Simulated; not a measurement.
# SiO2: a test of stability by relaxation

This session takes SiO2 and sets out to relax the cell and disturb the structure and relax it again.

Program: an electronic-structure code. Level of theory: DFT LDA, scalar-relativistic, plane waves, PAW. These are calculated values, not measurements.

2 further runs of the same task are left out: 2 that didn't finish. Runs told in other sessions of the task aren't counted.

## Step 1: The system as given

The structure is trigonal, space group P3_121 (No. 152). Conventional cell: a = 4.913 Å, b = 4.913 Å, c = 5.405 Å, α = 90.00°, β = 90.00°, γ = 120.00°. Si (site symmetry 2) has 4 O at 1.61 Å in its first shell of neighbours. Around O (site symmetry 1) lie 2 Si at 1.61 Å.

Coordinates:

```xyz
9
Lattice="4.9130 0.0000 0.0000 -2.4565 4.2548 0.0000 0.0000 0.0000 5.4050" Properties=species:S:1:pos:R:3 pbc="T T T"
Si    2.2845    0.0000    1.8017
Si   -1.1423    1.9785    3.6033
Si    1.3142    2.2763    0.0000
O     1.3707    1.1573    1.1513
O     3.2254    0.6084    2.9529
O     2.7734    2.4890    4.7546
O     0.3169    1.7657    4.2537
O    -1.0858    3.0975    2.4521
O     0.7689    3.6463    0.6504
```

The structure comes from the Crystallography Open Database.

## Step 2: Probe: one point at the start

The input, input.yaml:

```yaml
crystal:
  lattice:
    - [4.9129987838, 0.0, 0.0]
    - [-2.4564993919, 4.2547817555, 0.0]
    - [0.0, 0.0, 5.405]
  atoms:
    - { symbol: Si, position: [0.465, 0.0, 0.3333333333] }
    - { symbol: Si, position: [0.0, 0.465, 0.6666666667] }
    - { symbol: Si, position: [0.535, 0.535, 0.0] }
    - { symbol: O, position: [0.415, 0.272, 0.213] }
    - { symbol: O, position: [0.728, 0.143, 0.5463333333] }
    - { symbol: O, position: [0.857, 0.585, 0.8796666667] }
    - { symbol: O, position: [0.272, 0.415, 0.787] }
    - { symbol: O, position: [0.143, 0.728, 0.4536666667] }
    - { symbol: O, position: [0.585, 0.857, 0.1203333333] }
basis:
  ecutwfc: 420
kpoints:
  mp_grid: { grid: [6, 6, 4] }
hamiltonian:
  xc: lda
scf:
  occupations: { method: gaussian, width: 0.1 }
output:
  forces: true
  stress: true
  eigenvalues: true
```

Launch:

```bash
dft run input.yaml --threads 2 --pin off --max-ram 5120MiB --backend cpu --events-out ev --progress --plain --runs-dir out
```

Log, shortened:

```text
[...]
SCF converged after 6 iterations
Free energy (F): -5168.130133 eV
[...]
E sigma→0 (E₀):  -5168.130133 eV
Fermi energy:    5.092319 eV
[...]
--- Forces (eV/Å), atoms counted from 1 ---
  atom   1  Si    -0.11661674    -0.00000000     0.00000000
  atom   2  Si     0.05830837    -0.10099306    -0.00000000
  atom   3  Si     0.05830837     0.10099306     0.00000000
  atom   4  O      0.04160852    -0.32182463     0.34305948
  atom   5  O      0.25790404     0.19694635     0.34305948
  atom   6  O     -0.29951256     0.12487828     0.34305948
  atom   7  O     -0.29951256    -0.12487828    -0.34305948
  atom   8  O      0.04160852     0.32182463    -0.34305948
[...]
--- Stress (GPa, compression-positive) ---
       -0.942027      -0.000000      -0.000000
        0.000000      -0.942027       0.000000
       -0.000000       0.000000       0.637011
  P = ⅓ Tr σ = -0.4157 GPa (-4.157 kbar)
--- Band table (eV; the first three rows and the last of 24) ---
[...]
```

It took 1.2 s on 2 threads of AMD EPYC 9R45 (Zen 5), shared host; peak memory 0.4 GiB.

Read-out: pressure -0.4 GPa, largest force 0.47 eV/Å, gap on this mesh 5.76 eV.

## Step 3: The relaxation

Edit input.yaml of step 2 so:

```diff
@@ -22,3 +22,3 @@
 scf:
-  occupations: { method: gaussian, width: 0.1 }
+  occupations: { method: gaussian, width: 0.02 }
 output:
@@ -27 +27,10 @@
   eigenvalues: true
+  write_density: true
+  write_potential: true
+  elf: true
+  volumetric_format: npy
+relax:
+  adjacent_minimum: "off"
+  f_tol: 0.005
+  max_steps: 80
+  cell: { stress_tol: 0.05 }
```

Launch:

```bash
dft run input.yaml --threads 2 --pin off --max-ram 5120MiB --backend cpu --events-out ev --progress --plain --runs-dir out
```

Log:

```text
Warning: RAYON_NUM_THREADS=2 ignored (pool sized by the plan → 2); use --threads N
Engine: dft, x86_64-unknown-linux-gnu
Pseudopotentials: kind: paw
Pseudopotential: Si, paw, valence charge 4, recommended cutoff 420 eV (normal), Si.paw
Pseudopotential: O, paw, valence charge 6, recommended cutoff 420 eV (normal), O.paw
Functional definition: SPW92
  exchange = slater_x
  correlation = pw_c
Crystal: 9 atoms, lattice volume = 112.985 Å³
Basis set: ecut = 420 eV, 2209 PW (Γ)
Bands: 33, of which v1, the nominal top of the filled ones, is band 24 counted from 1 (23 counted from 0)
Symmetry: 6 space group operations
Space group: P3121 (ITA 152), of the structure as read, at distance tolerance 4.8e-5 Å
k-points: 24 of 144 (time reversal used)
Non-local potential: Si, projectors of the file, l = 0: 2, l = 1: 2, l = 2: 2
Non-local potential: O, projectors of the file, l = 0: 2, l = 1: 2, l = 2: 1
PAW form: soft (Blöchl's): semilocal exchange-correlation on the pseudo side does not see the compensation charge
PAW frozen core: Si, regenerated for the run's functional, and the local potential with it (the file was generated under x = pbe(κ = 0.804, μ = 0.2195149727645171), c = pbe(β = 0.06672455060314922))
PAW frozen core: O, regenerated for the run's functional, and the local potential with it (the file was generated under x = pbe(κ = 0.804, μ = 0.2195149727645171), c = pbe(β = 0.06672455060314922))
PAW one-centre angular grid: Si, 110 points (default); XC on 64 Gauss nodes
PAW one-centre angular grid: O, 110 points (default); XC on 64 Gauss nodes
Initial density: superposition of atomic densities (neutral atoms: chi_scale 0, normalization atom), corrected by the library's trained network
Initial wavefunctions: pseudopotential atomic-orbital guess
Functional: x = slater, c = lda
SCF iter   1: F=—  HF=-5168.186617 eV  |F-HF|=—  |Δ(HF+E_count)|=         —  Δρ=1.38e-2  dr2=1.93e-1  ethr=1.77e-3  ⟨swp⟩=7.2  Hψ=4211  notcnv=0  defer=5
preconditioner: auto → Resta (q_TF=auto, 2.366 Å⁻¹)  ε∞=3.1  [insulator: Δε(μ)=5.601 eV  Ē_g=16.580 eV  σ=0.020 eV  W_gap=1.00  n_scr=22 (ndim 8)  ℏωp=24.2 eV  f_vac=0.112  D(μ)=0.00/eV (n_scr^D=0)  ε∞_Penn≈3.1]
SCF iter   2: F=—  HF=-5168.132026 eV  |F-HF|=—  |Δ(HF+E_count)|=   5.46e-2  Δρ=3.59e-3  dr2=5.54e-3  ethr=4.01e-4  ⟨swp⟩=2.2  Hψ=1574  notcnv=0  defer=55
SCF iter   3: F=—  HF=-5168.130661 eV  |F-HF|=—  |Δ(HF+E_count)|=   1.37e-3  Δρ=1.72e-3  dr2=2.02e-3  ethr=1.15e-5  ⟨swp⟩=2.0  Hψ=1158  notcnv=0  defer=55
SCF iter   4: F=—  HF=-5168.130122 eV  |F-HF|=—  |Δ(HF+E_count)|=   5.39e-4  Δρ=1.48e-4  dr2=3.11e-5  ethr=4.20e-6  ⟨swp⟩=2.0  Hψ=1166  notcnv=0  defer=55
SCF iter   5: F=—  HF=-5168.130133 eV  |F-HF|=—  |Δ(HF+E_count)|=   1.05e-5  Δρ=2.61e-5  dr2=6.29e-7  ethr=6.48e-8  ⟨swp⟩=3.0  Hψ=1378  notcnv=0  defer=55
SCF iter   6: F=-5168.130133 eV  HF=-5168.130133 eV  |F-HF|=3.03e-8  |Δ(HF+E_count)|=   3.41e-7  Δρ=5.03e-6  dr2=2.53e-8  ethr=2.08e-10  ⟨swp⟩=15.5  Hψ=5913  notcnv=0
SCF 1 converged in 6 iterations: F = -5168.130133 eV  dr2 = 2.53e-8
relax step   1: F+E_penalty+E_count = -5168.13013300 eV  Δ(F+E_penalty+E_count) = +0.000e0 eV  max|allowed force component| = 3.431e-1 eV/Å  Δτ_max = 0.0000 Å  P = -0.416 GPa  Ω = 112.985 Å³  (6 SCF iters, dr2 threshold 1.00e-7 eV, accepted)
Crystal: 9 atoms, lattice volume = 112.818 Å³
Initial density: handed on by an earlier stage of this run
Initial wavefunctions: those handed on with the density
iter 1 solved again at ethr=6.13e-6 eV; its pass at ethr=3.10e-3 eV (dr2=2.94e-3 eV) is discarded
SCF iter   1: F=—  HF=-5168.146565 eV  |F-HF|=—  |Δ(HF+E_count)|=         —  Δρ=1.70e-3  dr2=2.66e-3  ethr=6.13e-6  ⟨swp⟩=3.8  Hψ=3774  notcnv=0
preconditioner: auto → Resta (q_TF=auto, 2.366 Å⁻¹)  ε∞=3.1  [insulator: Δε(μ)=5.773 eV  Ē_g=16.726 eV  σ=0.020 eV  W_gap=1.00  n_scr=22 (ndim 8)  ℏωp=24.2 eV  f_vac=0.097  D(μ)=0.00/eV (n_scr^D=0)  ε∞_Penn≈3.1]
SCF iter   2: F=—  HF=-5168.145736 eV  |F-HF|=—  |Δ(HF+E_count)|=   8.28e-4  Δρ=8.50e-4  dr2=6.47e-4  ethr=5.54e-6  ⟨swp⟩=2.0  Hψ=1214  notcnv=0
SCF iter   3: F=—  HF=-5168.145496 eV  |F-HF|=—  |Δ(HF+E_count)|=   2.41e-4  Δρ=1.60e-4  dr2=2.18e-5  ethr=1.35e-6  ⟨swp⟩=2.2  Hψ=1211  notcnv=0
SCF iter   4: F=—  HF=-5168.145491 eV  |F-HF|=—  |Δ(HF+E_count)|=   4.75e-6  Δρ=4.78e-5  dr2=2.37e-6  ethr=4.55e-8  ⟨swp⟩=2.0  Hψ=1321  notcnv=0
SCF iter   5: F=-5168.145491 eV  HF=-5168.145491 eV  |F-HF|=7.18e-8  |Δ(HF+E_count)|=   7.49e-8  Δρ=1.10e-5  dr2=1.96e-7  ethr=1.87e-9  ⟨swp⟩=12.4  Hψ=6260  notcnv=0
SCF 2 converged in 5 iterations: F = -5168.145491 eV  dr2 = 1.96e-7
relax step   2: F+E_penalty+E_count = -5168.14549106 eV  Δ(F+E_penalty+E_count) = -1.536e-2 eV  max|allowed force component| = 2.020e-1 eV/Å  Δτ_max = 0.0077 Å  P = -0.162 GPa  Ω = 112.818 Å³  energy of the carried Pulay correction = +8.753e-4 eV  (5 SCF iters, dr2 threshold 9.00e-7 eV, accepted)
Crystal: 9 atoms, lattice volume = 112.461 Å³
Basis set: ecut = 420 eV, 2197 PW (Γ)
iter 1 solved again at ethr=1.24e-5 eV; its pass at ethr=3.10e-3 eV (dr2=5.93e-3 eV) is discarded
SCF iter   1: F=—  HF=-5168.158661 eV  |F-HF|=—  |Δ(HF+E_count)|=         —  Δρ=2.37e-3  dr2=5.27e-3  ethr=1.24e-5  ⟨swp⟩=4.1  Hψ=3981  notcnv=0
preconditioner: auto → Resta (q_TF=auto, 2.367 Å⁻¹)  ε∞=3.1  [insulator: Δε(μ)=5.778 eV  Ē_g=16.739 eV  σ=0.020 eV  W_gap=1.00  n_scr=22 (ndim 8)  ℏωp=24.3 eV  f_vac=0.095  D(μ)=0.00/eV (n_scr^D=0)  ε∞_Penn≈3.1]
SCF iter   2: F=—  HF=-5168.157003 eV  |F-HF|=—  |Δ(HF+E_count)|=   1.66e-3  Δρ=1.18e-3  dr2=1.30e-3  ethr=1.10e-5  ⟨swp⟩=2.0  Hψ=1221  notcnv=0
SCF iter   3: F=—  HF=-5168.156510 eV  |F-HF|=—  |Δ(HF+E_count)|=   4.93e-4  Δρ=1.91e-4  dr2=3.35e-5  ethr=2.71e-6  ⟨swp⟩=2.1  Hψ=1263  notcnv=0
SCF iter   4: F=—  HF=-5168.156506 eV  |F-HF|=—  |Δ(HF+E_count)|=   4.41e-6  Δρ=7.27e-5  dr2=5.14e-6  ethr=6.97e-8  ⟨swp⟩=2.0  Hψ=1323  notcnv=0
SCF iter   5: F=-5168.156506 eV  HF=-5168.156506 eV  |F-HF|=1.43e-7  |Δ(HF+E_count)|=   1.29e-7  Δρ=1.66e-5  dr2=4.38e-7  ethr=1.87e-9  ⟨swp⟩=12.9  Hψ=6588  notcnv=0
SCF 3 converged in 5 iterations: F = -5168.156506 eV  dr2 = 4.38e-7
relax step   3: F+E_penalty+E_count = -5168.15650606 eV  Δ(F+E_penalty+E_count) = -1.102e-2 eV  max|allowed force component| = 5.827e-2 eV/Å  Δτ_max = 0.0112 Å  P = +0.039 GPa  Ω = 112.461 Å³  energy of the carried Pulay correction = +2.749e-3 eV  (5 SCF iters, dr2 threshold 9.00e-7 eV, accepted)
[... 11 lines left out ...]
relax step   4: F+E_penalty+E_count = -5168.16638915 eV  Δ(F+E_penalty+E_count) = -9.883e-3 eV  max|allowed force component| = 4.096e-2 eV/Å  Δτ_max = 0.0224 Å  P = +0.371 GPa  Ω = 111.287 Å³  energy of the carried Pulay correction = +8.949e-3 eV  (6 SCF iters, dr2 threshold 2.12e-7 eV, accepted)
[... 9 lines left out ...]
relax step   5: F+E_penalty+E_count = -5168.17147975 eV  Δ(F+E_penalty+E_count) = -5.091e-3 eV  max|allowed force component| = 1.253e-2 eV/Å  Δτ_max = 0.0223 Å  P = -0.199 GPa  Ω = 110.601 Å³  energy of the carried Pulay correction = +1.261e-2 eV  (5 SCF iters, dr2 threshold 3.75e-7 eV, accepted)
[... 8 lines left out ...]
relax step   6: F+E_penalty+E_count = -5168.17173944 eV  Δ(F+E_penalty+E_count) = -2.597e-4 eV  max|allowed force component| = 5.286e-4 eV/Å  Δτ_max = 0.0014 Å  P = -0.004 GPa  Ω = 110.567 Å³  energy of the carried Pulay correction = +1.279e-2 eV  (4 SCF iters, dr2 threshold 1.03e-7 eV, accepted)
[... 9 lines left out ...]
relax step   7: F+E_penalty+E_count = -5168.16033854 eV  Δ(F+E_penalty+E_count) = +1.140e-2 eV  max|allowed force component| = 6.201e-4 eV/Å  Δτ_max = 0.0000 Å  P = -0.179 GPa  Ω = 110.567 Å³  stress off target by 1.84e-1 GPa  SCF on the basis re-selected at this cell (its energy is not comparable with the rows above)  (5 SCF iters)
[... 10 lines left out ...]
relax step   8: F+E_penalty+E_count = -5168.16284107 eV  Δ(F+E_penalty+E_count) = -2.503e-3 eV  max|allowed force component| = 7.907e-4 eV/Å  Δτ_max = 0.0071 Å  P = -0.015 GPa  Ω = 110.145 Å³  energy of the carried Pulay correction = +2.237e-3 eV  (5 SCF iters, dr2 threshold 8.43e-8 eV, accepted)
iter 1 solved again at ethr=2.33e-7 eV; its pass at ethr=3.10e-3 eV (dr2=1.12e-4 eV) is discarded
SCF iter   1: F=—  HF=-5168.160341 eV  |F-HF|=—  |Δ(HF+E_count)|=         —  Δρ=4.55e-5  dr2=3.59e-7  ethr=2.33e-7  ⟨swp⟩=3.5  Hψ=6668  notcnv=0
preconditioner: auto → Resta (q_TF=auto, 2.376 Å⁻¹)  ε∞=3.1  [insulator: Δε(μ)=5.823 eV  Ē_g=16.757 eV  σ=0.020 eV  W_gap=1.00  n_scr=22 (ndim 8)  ℏωp=24.5 eV  f_vac=0.083  D(μ)=0.00/eV (n_scr^D=0)  ε∞_Penn≈3.1]
SCF iter   2: F=—  HF=-5168.160343 eV  |F-HF|=—  |Δ(HF+E_count)|=   2.37e-6  Δρ=2.10e-5  dr2=9.44e-8  ethr=7.48e-10  ⟨swp⟩=2.2  Hψ=1355  notcnv=0
SCF iter   3: F=—  HF=-5168.160343 eV  |F-HF|=—  |Δ(HF+E_count)|=   1.58e-8  Δρ=8.05e-6  dr2=1.15e-8  ethr=1.97e-10  ⟨swp⟩=2.0  Hψ=1222  notcnv=0
SCF iter   4: F=—  HF=-5168.160343 eV  |F-HF|=—  |Δ(HF+E_count)|=   3.94e-9  Δρ=4.63e-7  dr2=3.89e-10  ethr=2.40e-11  ⟨swp⟩=2.0  Hψ=1365  notcnv=0
SCF iter   5: F=-5168.160343 eV  HF=-5168.160343 eV  |F-HF|=1.00e-11  |Δ(HF+E_count)|=  9.46e-11  Δρ=1.79e-7  dr2=2.23e-11  ethr=1.00e-12  ⟨swp⟩=6.9  Hψ=3840  notcnv=0
SCF 9 converged in 5 iterations: F = -5168.160343 eV  dr2 = 2.23e-11
relax step   9: F+E_penalty+E_count = -5168.16034293 eV  Δ(F+E_penalty+E_count) = +2.498e-3 eV  max|allowed force component| = 7.752e-4 eV/Å  Δτ_max = 0.0000 Å  P = -0.033 GPa  Ω = 110.145 Å³  stress off target by 3.36e-2 GPa  SCF on the basis re-selected at this cell (its energy is not comparable with the rows above)  (5 SCF iters)
basis re-selected at this cell: Δ(F+E_penalty+E_count) = +2.498e-3 eV, ΔP = -0.018 GPa vs the last step (what re-selecting the basis moved, of the pressure what is left beyond the Pulay correction that the steps carried, after the strain that the cell walked since its last selection, with what the two solves' SCF thresholds leave and, on support functions, any second-order correction that the steps lacked; it is no measure of the basis error at this ecutwfc). This SCF's stress stands 3.36e-2 GPa from its target on what of the cell is left free (relax.cell.stress_tol is 5.00e-2 GPa) and its largest allowed force component is 7.75e-4 eV/Å (relax.f_tol is 5.00e-3 eV/Å): within both
SCF converged after 5 iterations
Free energy (F): -5168.160343 eV
Harris-Foulkes:  -5168.160343 eV  (|F-HF|=1.00e-11)
Internal energy: -5168.160343 eV  (E = F + TS)
E sigma→0 (E₀):  -5168.160343 eV
Fermi energy:    5.367474 eV
--- Per-component energies (eV) ---
  E_band       = -206.470914
  E_kinetic    = 1202.370188
  E_local      = -2884.888746  (includes V_loc(G=0)·N_el)
  E_nonlocal   = 376.809081
  E_hartree    = 1021.657167
  E_xc         = -602.900396
  E_vxc        = -705.599764  (∫ρ·V_xc dr)
  E_paw        = -2349.120230  (= ΣΔE_a)
  E_vpaw       = -238.491759  (= ΣTr[D̂ρ^β])
  E_aug_tail   = 0.015935  (compensation charges beyond the density's cutoff)
  E_ewald      = -1932.937864
  E_core_change = 0.834521  (= ΣΔE_core)
  E_smearing   = -0.000000  (= −TS)
  E_closure    = -0.000000  (closes the sum)
  Σ components = -5168.160343   (vs F -5168.160343, Δ=0.00e0)
--- Forces (eV/Å), atoms counted from 1 ---
  atom   1  Si    -0.00021628    -0.00000000     0.00000000
  atom   2  Si     0.00010814    -0.00018730     0.00000000
  atom   3  Si     0.00010814     0.00018730     0.00000000
  atom   4  O     -0.00068961     0.00035604     0.00012616
  atom   5  O      0.00003647    -0.00077523     0.00012616
  atom   6  O      0.00065314     0.00041920     0.00012616
  atom   7  O      0.00065314    -0.00041920    -0.00012616
  atom   8  O     -0.00068961    -0.00035604    -0.00012616
  atom   9  O      0.00003647     0.00077523    -0.00012616
  max |Σ_I F_I| component: 8.67e-17 eV/Å
--- Stress (GPa, compression-positive) ---
       -0.033593       0.000000      -0.000000
        0.000000      -0.033593      -0.000000
       -0.000000      -0.000000      -0.033117
  P = ⅓ Tr σ = -0.0334 GPa (-0.334 kbar)
--- Band table (eV; the first three rows and the last of 24) ---
  k-point 0: bands = ["-16.7688", "-15.1554", "-15.1554", "-14.4530", "-14.4478", "-14.4478", "-5.7276", "-5.7276", "-3.0118", "-2.9302", "-2.7722", "-2.7722", "-0.5797", "-0.5797", "-0.2594", "-0.0173", "0.9986", "0.9986", "1.0560", "1.4036", "1.4036", "1.6115", "2.1609", "2.1609", "8.2790", "11.5142", "11.5142", "12.1597", "12.1597", "13.3271", "13.9673", "14.5552", "14.6612"]
  k-point 1: bands = ["-16.6395", "-15.7402", "-14.6823", "-14.4604", "-14.4557", "-14.4283", "-6.5140", "-4.7097", "-3.2317", "-3.0501", "-2.9970", "-2.4036", "-0.6620", "-0.3189", "-0.1851", "0.1898", "0.7147", "0.8479", "0.9823", "0.9844", "1.3141", "1.7865", "2.2581", "2.3423", "8.8927", "11.3600", "11.4830", "11.5570", "12.5801", "13.0065", "13.6216", "14.2284", "14.4004"]
  k-point 2: bands = ["-16.2738", "-16.2738", "-14.4961", "-14.4608", "-14.4608", "-14.4188", "-6.8115", "-3.7891", "-3.7891", "-3.1326", "-3.1326", "-2.1996", "-0.3165", "-0.3165", "-0.2519", "0.4039", "0.4039", "0.6710", "0.6710", "0.9856", "1.1739", "2.1651", "2.1651", "2.3836", "10.2584", "10.2584", "11.2545", "11.9441", "11.9441", "12.9732", "13.8964", "13.9192", "13.9192"]
  k-point 23: bands = ["-16.1241", "-15.4804", "-15.4804", "-14.5838", "-14.5141", "-14.5141", "-5.1811", "-5.1811", "-4.0564", "-2.6693", "-2.6693", "-2.5291", "-0.9029", "-0.4167", "-0.4167", "0.4858", "0.4858", "0.5329", "1.4518", "1.5090", "1.5090", "1.6984", "1.8735", "1.8735", "11.4190", "11.9669", "11.9669", "12.3275", "12.3275", "12.5002", "13.2575", "13.2575", "13.9877"]
--- Relaxed structure (7 steps of the walk, 7 accepted, 2 SCFs on fresh bases) ---
  F+E_penalty+E_count = -5168.16034293 eV   max|allowed force component| = 7.752e-4 eV/Å   (the final SCF, on the basis selected at the relaxed cell)
  cell:  # Å, volume = 110.1454 Å³
    - [4.868113445135753, -2.2834633779576364e-33, -1.0207034702950974e-17]
    - [-2.4340567225678766, 4.215909911992147, 5.103517351475487e-18]
    - [-1.1229195242542286e-17, -6.377897684620955e-34, 5.366787353776789]
  atoms:
    - { symbol: Si, position: [0.4649651646885939, 6.795191761707087e-20, 0.33333333333333337] }
    - { symbol: Si, position: [-5.397336246645921e-17, 0.4649651646885938, 0.6666666666666667] }
    - { symbol: Si, position: [0.5350348353114062, 0.5350348353114059, 2.877530532923695e-20] }
    - { symbol: O, position: [0.41124802496636176, 0.27577242539267954, 0.2209258918136131] }
    - { symbol: O, position: [0.7242275746073206, 0.13547559957368221, 0.5542592251469465] }
    - { symbol: O, position: [0.864524400426318, 0.5887519750336382, 0.88759255848028] }
    - { symbol: O, position: [0.27577242539267965, 0.41124802496636176, 0.7790741081863869] }
    - { symbol: O, position: [0.13547559957368224, 0.7242275746073203, 0.4457407748530535] }
    - { symbol: O, position: [0.5887519750336381, 0.8645244004263175, 0.11240744151972024] }
```

Wall time 13 s (2 threads of AMD EPYC 9R45 (Zen 5), shared host); peak memory 0.45 GiB.

The steps of the relaxation:

| step | E - E(step 1) (eV/cell) | largest force component (eV/Å) | pressure (GPa) | volume (Å³) |
| --- | --- | --- | --- | --- |
| 1 | 0.0000 | 0.3431 | -0.42 | 112.98 |
| 2 | -0.0154 | 0.2020 | -0.16 | 112.82 |
| 3 | -0.0264 | 0.0583 | 0.04 | 112.46 |
| 4 | -0.0363 | 0.0410 | 0.37 | 111.29 |
| 5 | -0.0413 | 0.0125 | -0.20 | 110.60 |
| 6 | -0.0416 | 0.0005 | 0.00 | 110.57 |
| 7 | -0.0302 | 0.0006 | -0.18 | 110.57 |
| 8 | -0.0327 | 0.0008 | -0.02 | 110.15 |
| 9 | -0.0302 | 0.0008 | -0.03 | 110.15 |

Step 1 is the start. Steps 7, 9 each repeat the geometry before them on a plane-wave basis chosen anew, so the energy can jump there without any move.

|  | before | after | change |
| --- | --- | --- | --- |
| a (Å) | 4.913 | 4.868 | -0.9 % |
| b (Å) | 4.913 | 4.868 | -0.9 % |
| c (Å) | 5.405 | 5.367 | -0.7 % |
| volume (Å³/atom) | 12.55 | 12.24 | -2.5 % |
| shortest distance (Å) | 1.606 | 1.608 | +0.1 % |
| space group (0.01 Å) | P3_121 | P3_121 | same |

Forces and stress were held to the start's 6 operations: a distortion of lower symmetry was not tested.

Density in a lattice plane of the grid's cell (edges 4.87 and 5.37 Å, at 0.000 of the third edge), which holds Si.

Ten even steps from '0' (0.01 e/Å³) to '9' (2.08 e/Å³):
```
0000000000000011000000
0000000000000000000000
0000000000000000000000
0000000000000000000000
0000000000000000000000
0000000000000111100000
0000000000001233210000
0000000000013577521000
0000000000124799631000
0000000111124677421000
0000001111123443210000
0000001110011222100000
0000001110000111000000
0000001110001111000000
0000001111112332100000
0000001111123554310000
0000000001124688521000
0000000000124699631000
0000000000012466421000
0000000000001222110000
```
Columns run along the first of these edges and rows up along the second, over one cell in 22 and 20 even steps from the bottom left corner. Atoms in the plane (fractional): Si at (0.46, 0.33).

ELF in the same plane.

Ten even steps from ' ' (0.00) to '@' (0.86):
```
                    ..--++**####**==::      
                        ..::::::::..        
                                            
                                            
                      ..::--====--::..      
                    ..--**##%%%%##**--..    
                    ::++##@@@@@@@@%%**--..  
          ......  ..--**%%@@@@@@@@@@%%++..  
      ..::::::::....--**%%@@@@@@@@@@%%++::  
      ..::--==--::::--**%%@@@@@@@@%%##++..  
      ..::--====--..::==##@@@@%%%%##++--..  
        ..::----::..  ..--****++==--::..    
          ..::......::::..::::::....        
        ....::::..  ......::----::..        
      ....::----::....::++######**==--..    
      ..::--====--::::++%%@@@@@@%%##**--..  
      ..::------::::--**%%@@@@@@@@@@%%++::  
        ..::::......--**%%@@@@@@@@@@%%++::  
                  ..::**%%@@@@@@@@@@##==..  
                    ::++##%%@@@@@@%%++::    
```
Columns run along the first of these edges and rows up along the second, over one cell in 22 and 20 even steps from the bottom left corner. Atoms in the plane (fractional): Si at (0.46, 0.33).

Both are smooth fields of the valence electrons: close to the nuclei they are not physical.

The highest ELF values outside the cores: 0.86 beside O, off the lines to its neighbours, 0.7 Å from O; 0.86 on the O–Si line, 0.7 Å from O.

(Continued in part 2 of 3.)
